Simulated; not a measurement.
**CdGa₂Te₄: pressure and gap against volume**

A database entry relaxed whole under r2SCAN (I-4):

```
Cd Ga Te
1.0
    -3.10959    3.10959    5.94018
     3.10959   -3.10959    5.94018
     3.10959    3.10959   -5.94018
Cd Ga Te
1 2 4
Direct
  0.00000 0.00000 0.00000
  0.75000 0.25000 0.50000
  0.50000 0.50000 0.00000
  0.39255 0.41070 0.52865
  0.58930 0.11795 0.98185
  0.88205 0.86390 0.47135
  0.13610 0.60745 0.01815
```

The cell was scaled uniformly, its shape held, and the atoms relaxed at each volume with plane-wave PAW DFT (r2SCAN, 500 eV, 6×6×6 Γ-centred mesh, fermi-dirac occupations of width 0.020 eV; no spin, no spin-orbit coupling). One row is withheld.

```json
{"volume (Å³/atom)": "30.853", "energy over the lowest (meV/atom)": "12.7", "pressure (GPa)": "2.20", "gap over mesh and path (eV)": "1.522"}
{"volume (Å³/atom)": "31.509", "energy over the lowest (meV/atom)": "5.5", "pressure (GPa)": "1.38", "gap over mesh and path (eV)": "1.596"}
{"volume (Å³/atom)": "32.166", "energy over the lowest (meV/atom)": "1.3", "pressure (GPa)": "0.66", "gap over mesh and path (eV)": "1.659"}
{"volume (Å³/atom)": "32.822", "energy over the lowest (meV/atom)": "0.0", "pressure (GPa)": "0.00", "gap over mesh and path (eV)": "1.601"}
{"volume (Å³/atom)": "33.479", "energy over the lowest (meV/atom)": "?", "pressure (GPa)": "?", "gap over mesh and path (eV)": "?"}
{"volume (Å³/atom)": "34.135", "energy over the lowest (meV/atom)": "4.6", "pressure (GPa)": "-1.09", "gap over mesh and path (eV)": "1.485"}
{"volume (Å³/atom)": "34.792", "energy over the lowest (meV/atom)": "10.0", "pressure (GPa)": "-1.56", "gap over mesh and path (eV)": "1.427"}
```

Question: Fit the pressures of the other rows to the third-order Birch-Murnaghan form.

Answer: With f = [(V₀/V)^(2/3) − 1]/2 and P = 3B₀f(1 + 2f)^(5/2)[1 + 3(B₀′ − 4)f/2], least squares gives V₀ = 32.83 Å³ an atom, B₀ = 30.7 GPa and B₀′ = 4.6; the rows miss the fit by less than 0.01 GPa. The slope of the energies differs from these pressures by less than 0.05 GPa.

Question: How does the gap move with volume?

Answer: It runs from 1.52 eV at the smallest volume to 1.43 eV at the largest, not along one parabola: a band edge changes its place in the zone on the way, so no one slope is given.

Question: What does the withheld row hold?

Answer: The fit gives -0.58 GPa at 33.479 Å³; the run gave -0.57 GPa and 1.2 meV an atom. Its gap is 1.544 eV.

Caveats: the shape of the cell was held, so B₀ is an upper bound where the axes differ in stiffness; 0 K, fixed nuclei; the symmetry was kept, and this need not be the phase that is stable at 0 K; one mesh for all volumes; r2SCAN gaps lie as a rule under measured ones; the relaxed cell lies far from the entry, by an error of the functional or of the entry; no spin-orbit coupling, which narrows gaps of heavier elements; pressure is positive in compression.

Timing: 8 timed runs behind this (inputs of 7 atoms) took 57 s to 1.7 min of wall time each (median 82 s), on 2 threads of AMD EPYC 9R45 (Zen 5). Launch command: `dft run input.yaml --threads 2 --pin off --max-ram 5632MiB --backend cpu --events-out ev --progress --plain --runs-dir out`. The hosts were shared, and the program was a development build.
